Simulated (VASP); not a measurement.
# BAs (P1) in VASP: a series of runs

The runs below take BAs through atomic charges, electron localisation function, with LDA.

Program: VASP 6.6.1. These are calculated values, not measurements. Logs are shortened: lines on timing, memory, paths and dates and some standing lists are left out, and cuts for length are marked.

## 1. The cell of the first run

The typed cell holds 2 atoms: a = 3.489 Å, b = 3.414 Å, c = 3.316 Å, α = 59.86°, β = 56.62°, γ = 54.93°.

## 2. Atomic charges, LDA

INCAR reads:

```
SYSTEM = BAs
PREC = Accurate
ENCUT = 520
EDIFF = 1E-6
ISMEAR = 0
SIGMA = 0.02
LREAL = .FALSE.
LASPH = .TRUE.
NELM = 100
ALGO = Fast
ISIF = 2
LWAVE = .FALSE.
LCHARG = .TRUE.
GGA = CA
LORBIT = 11
LELF = .TRUE.
LVHAR = .TRUE.
```

KPOINTS reads:

```
Automatic mesh
0
G
  10 10 10
  0 0 0
```

POSCAR reads:

```
BAs
1.0
    0.1101138900      2.4164211600      2.5149654300
    2.2863706500      0.0913426500      2.5337366700
    2.2675759600      2.4163977200      0.1101373300
B As
1 1
Direct
    0.0160052000      0.9842812400      0.9812107100
    0.7339948000      0.7657187600      0.7687892900
```

Potentials or basis: VASP PAW LDA potentials, release 64 (B, As).

Command:

```sh
cat potpaw_LDA.64/B/POTCAR potpaw_LDA.64/As/POTCAR > POTCAR
mpirun -np 1 vasp_std > vasp.out
```

OUTCAR:

```text
SYSTEM = BAs
   PREC = Accurate
   ENCUT = 520
   EDIFF = 1E-6
   ISMEAR = 0
   LREAL = .FALSE.
   LASPH = .TRUE.
   NELM = 100
   ISIF = 2
   GGA = CA
   LORBIT = 11

 ion  position               nearest neighbor table
   1  0.016  0.984  0.981-   2 1.94   2 2.04   2 2.10   2 2.11
   2  0.734  0.766  0.769-   1 1.94   1 2.04   1 2.10   1 2.11

  Warning from LATTYP: Got some problem with cell dimensions!
  Tried to take original basis but could not verify dimensions!
  LATTYP: Found a triclinic cell.
 ALAT       =     3.1847191277
 B/A-ratio  =     1.4893732832
 C/A-ratio  =     1.0144582946
 COS(alpha) =     0.0014886946
 COS(beta)  =     0.4519456647
 COS(gamma) =     0.7165329235

  Lattice vectors:

 A1 = (   2.1762567600,  -2.3250785100,   0.0187712400)
 A2 = (  -0.0913192000,  -4.7414762300,  -0.0913660900)
 A3 = (   2.1574620700,  -0.0000234400,  -2.4048281000)

Analysis of symmetry for initial positions (statically):
=====================================================================
 Subroutine PRICEL returns:
 Original cell was already a primitive cell.

 Routine SETGRP: Setting up the symmetry group for a
 triclinic supercell.

 Subroutine GETGRP returns: Found  1 space group operations
 (whereof  1 operations were pure point group operations)
 out of a pool of  2 trial point group operations.

The static configuration has the point symmetry C_1 .

Analysis of symmetry for dynamics (positions and initial velocities):
=====================================================================
 Subroutine PRICEL returns:
 Original cell was already a primitive cell.

 Routine SETGRP: Setting up the symmetry group for a
 triclinic supercell.

 Subroutine GETGRP returns: Found  1 space group operations
 (whereof  1 operations were pure point group operations)
 out of a pool of  2 trial point group operations.

The dynamic configuration has the point symmetry C_1 .

 Subroutine INISYM returns: Found  1 space group operations
 (whereof  1 operations are pure point group operations),
 and found     1 'primitive' translations

----------------------------------------------------------------------------------------

                                     Primitive cell

  volume of cell :      25.9756

  direct lattice vectors                    reciprocal lattice vectors
     0.110113890  2.416421160  2.514965430    -0.235315594  0.211492063  0.204717574
     2.286370650  0.091342650  2.533736670     0.223710968 -0.219080806  0.200701690
[... 98 lines left out ...]
   EMIN   =  10.00;   EMAX   =-10.00  energy-range for DOS
   EFERMI =   0.00;   METHOD = LEGACY
   ISMEAR =     0;   SIGMA  =   0.02  broadening in eV -4-tet -1-fermi 0-gaus
   EFERMI_NEDOS =   21; number of points for ismear=-14 and -15
   IALGO  =     68    algorithm
   IMIX   =      4    mixing-type and parameters
     AMIX     =   0.40;   BMIX     =  1.00
     AMIX_MAG =   1.60;   BMIX_MAG =  1.00
  volume/ion in A,a.u.               =      12.99        87.65
  Fermi-wavevector in a.u.,A,eV,Ry     =   1.105562  2.089210 16.629961  1.222268
  Thomas-Fermi vector in A             =   2.242051
   LORBIT       =     11    0 simple, 1 ext, 2 COOP (PROOUT), +10 PAW based schemes
   GGA     = CA    functional components
   LHFCALC =     F    Hartree Fock is set to
   AEXX    =    0.0000 exact exchange contribution
   IVDW    =     0    specifies the selected vdW correction
   LEPSILON=     F    determine dielectric tensor
   LRPA    =     F    only Hartree local field effects (RPA)
 non-spin polarized calculation
 RMM-DIIS sequential band-by-band and
 Gauss-broadening in eV      SIGMA  =   0.02
  energy-cutoff  :      520.00
  volume of cell :       25.98
 maximum number of plane-waves:       713
 NGX is ok and might be reduce to    28
   NGX = 13   NGY = 13   NGZ = 13

 number of electron       8.0000000 magnetization

 Free energy of the ion-electron system (eV)
  ---------------------------------------------------
  ext. energy  EPLUGINS =         0.00000000
  ---------------------------------------------------
  free energy    TOTEN  =       -12.58725749 eV

  energy without entropy =      -12.58721656  energy(sigma->0) =      -12.58723702

 E-fermi :   7.0181     XC(G=0): -11.0032

 val. band max:        7.0085358751   @ k =   0.1000  -0.0000  -0.0000
 cond. band min:       7.0956638778   @ k =   0.0000   0.1000   0.0000
 fundamental gap:      0.0871280027
 Fermi energy:         7.0180636169

 k-point     1 :       0.0000    0.0000    0.0000
  band No.  band energies     occupation
      1      -9.1134      2.00000
      2       5.3128      2.00000
      3       7.3381      0.00000
      4       7.5610      0.00000
      5       9.2146      0.00000
      6       9.8179      0.00000
      7      10.7735      0.00000
      8      12.4190      0.00000
[... 243 lines left out ...]
 k-point    24 :      -0.3000    0.2000    0.0000
  band No.  band energies     occupation
      1      -6.1644      2.00000
      2      -0.8539      2.00000
      3       1.7036      2.00000
      4       4.9759      2.00000
      5      10.5526      0.00000
      6      12.1299      0.00000
      7      12.5755      0.00000
      8      14.6941      0.00000

 [... further k-points ...]

------------------------ aborting loop because EDIFF is reached ----------------------------------------

  FORCE on cell =-STRESS in cart. coord.  units (eV):
  Direction    XX          YY          ZZ          XY          YZ          ZX
  --------------------------------------------------------------------------------------
  -------------------------------------------------------------------------------------
  Total        2.0086827      0.9484717     -0.7495616     -1.4626545      0.5722771     -1.6806970
  in kB      123.8959024     58.5018978    -46.2330906    -90.2167855     35.2981499   -103.6656824
  external PRESSURE =      45.3882365 kB  Pullay stress =       0.0000000 kB

 VOLUME and BASIS-vectors are now :
 -----------------------------------------------------------------------------
  energy-cutoff  :      520.00
  volume of cell :       25.98
      direct lattice vectors                 reciprocal lattice vectors
     0.110113890  2.416421160  2.514965430    -0.235315594  0.211492063  0.204717574
     2.286370650  0.091342650  2.533736670     0.223710968 -0.219080806  0.200701690
     2.267575960  2.416397720  0.110137330     0.226861342  0.210626555 -0.212306317

 POSITION                                       TOTAL-FORCE (eV/Angst)
 -----------------------------------------------------------------------------------
      4.47716      2.49958      2.64223         2.202503     -0.323770     -0.437090
      3.57483      3.70128      3.87077        -2.202503      0.323770      0.437090
 -----------------------------------------------------------------------------------
    total drift:                               -0.000195     -0.000187     -0.000226

  FREE ENERGIE OF THE ION-ELECTRON SYSTEM (eV)
  ---------------------------------------------------
  free  energy   TOTEN  =       -12.5872574854 eV

  energy  without entropy=      -12.5872165603  energy(sigma->0) =      -12.58723702

 total charge

# of ion       s       p       d       tot
------------------------------------------
    1        0.660   1.219   0.000   1.880
    2        1.182   1.702   0.097   2.980
--------------------------------------------------
tot          1.842   2.921   0.097   4.860
```

Run time: 80 s. Hardware: 1 thread of Intel Xeon Platinum 8375C at 2.90GHz (Ice Lake), shared host; peak memory 0.24 GiB.

Results:

```yaml
Free_energy: -12.5873 eV
Pressure: 4.5 GPa
Largest_force: 2.269 eV/Å
Band_gap_on_the_k_mesh: none (metal or under the smearing width)
Valence_electrons_inside_the_program's_atomic_spheres: B 1.88; As 2.98
```

Forces in eV/Å, atoms in the order of the input:
```
B    2.203 -0.324 -0.437
As  -2.203  0.324  0.437
```

Stress tensor (GPa, compression positive):
```
 12.39  -9.02 -10.37
 -9.02   5.85   3.53
-10.37   3.53  -4.62
```

Caveat: forces of over 1 eV/Å show positions far from the minimum, so gaps and moduli don't describe the material at rest.

## 3. Electron localisation function, LDA

INCAR reads:

```
SYSTEM = BAs
PREC     = Accurate       ! precision mode
ENCUT    = 520            ! plane-wave cutoff, eV
EDIFF    = 1E-6           ! SCF threshold, eV
ISMEAR   = 0              ! smearing method
SIGMA    = 0.02           ! smearing width, eV
LREAL    = .False.        ! projectors in reciprocal space
LASPH    = .True.         ! aspherical terms in the spheres
NELM     = 100            ! most SCF steps
ALGO     = Fast           ! electronic algorithm
ISIF     = 2              ! what is computed and relaxed
LWAVE    = .False.        ! write WAVECAR
LCHARG   = .True.         ! write CHGCAR
GGA      = CA             ! functional
LELF     = .True.         ! ELF
```

KPOINTS reads:

```
regular mesh
0
Gamma
  10 10 10
  0 0 0
```

POSCAR is that of step 2.

Potentials or basis: VASP PAW LDA potentials, release 64 (B, As).

Command:

```sh
cat potpaw_LDA.64/B/POTCAR potpaw_LDA.64/As/POTCAR > POTCAR
mpirun -np 1 vasp_std > vasp.out
```

OUTCAR:

```text
SYSTEM = BAs
   PREC = Accurate
   ENCUT = 520
   EDIFF = 1E-6
   ISMEAR = 0
   LREAL = .False.
   LASPH = .True.
   NELM = 100
   ISIF = 2
   GGA = CA

 ion  position               nearest neighbor table
   1  0.016  0.984  0.981-   2 1.94   2 2.04   2 2.10   2 2.11
   2  0.734  0.766  0.769-   1 1.94   1 2.04   1 2.10   1 2.11

  Warning from LATTYP: Got some problem with cell dimensions!
  Tried to take original basis but could not verify dimensions!
  LATTYP: Found a triclinic cell.
 ALAT       =     3.1847191277
 B/A-ratio  =     1.4893732832
 C/A-ratio  =     1.0144582946
 COS(alpha) =     0.0014886946
[... 460 lines left out ...]

  FORCE on cell =-STRESS in cart. coord.  units (eV):
  Direction    XX          YY          ZZ          XY          YZ          ZX
  --------------------------------------------------------------------------------------
  -------------------------------------------------------------------------------------
  Total        2.0086827      0.9484717     -0.7495616     -1.4626545      0.5722771     -1.6806970
  in kB      123.8959024     58.5018978    -46.2330906    -90.2167855     35.2981499   -103.6656824
  external PRESSURE =      45.3882365 kB  Pullay stress =       0.0000000 kB

 VOLUME and BASIS-vectors are now :
 -----------------------------------------------------------------------------
  energy-cutoff  :      520.00
  volume of cell :       25.98
      direct lattice vectors                 reciprocal lattice vectors
     0.110113890  2.416421160  2.514965430    -0.235315594  0.211492063  0.204717574
     2.286370650  0.091342650  2.533736670     0.223710968 -0.219080806  0.200701690
     2.267575960  2.416397720  0.110137330     0.226861342  0.210626555 -0.212306317

 POSITION                                       TOTAL-FORCE (eV/Angst)
 -----------------------------------------------------------------------------------
      4.47716      2.49958      2.64223         2.202503     -0.323770     -0.437090
      3.57483      3.70128      3.87077        -2.202503      0.323770      0.437090
 -----------------------------------------------------------------------------------
    total drift:                               -0.000195     -0.000187     -0.000226

  FREE ENERGIE OF THE ION-ELECTRON SYSTEM (eV)
  ---------------------------------------------------
  free  energy   TOTEN  =       -12.5872574854 eV

  energy  without entropy=      -12.5872165603  energy(sigma->0) =      -12.58723702
```

stdout:

```text
POSCAR found type information on POSCAR B As
 POSCAR found :  2 types and       2 ions
 scaLAPACK will be used
 LDA part: xc-table for (Slater(with rela. corr.)+CA(PZ))
 , standard interpolation
 POSCAR, INCAR and KPOINTS ok, starting setup
 FFT: planning ... GRIDC
 FFT: planning ... GRID_SOFT
 FFT: planning ... GRID
 WAVECAR not read
 entering main loop
```

It took 100 s on 1 thread of Intel Xeon Platinum 8375C at 2.90GHz (Ice Lake), shared host; peak memory 0.24 GiB.

Results:

```yaml
Free_energy: -12.5873 eV
Pressure: 4.5 GPa
Largest_force: 2.269 eV/Å
Band_gap_on_the_k_mesh: none (metal or under the smearing width)
```

Forces in eV/Å, atoms in the order of the input:
```
B    2.203 -0.324 -0.437
As  -2.203  0.324  0.437
```

Caveat: forces of over 1 eV/Å show positions far from the minimum, so gaps and moduli don't describe the material at rest.
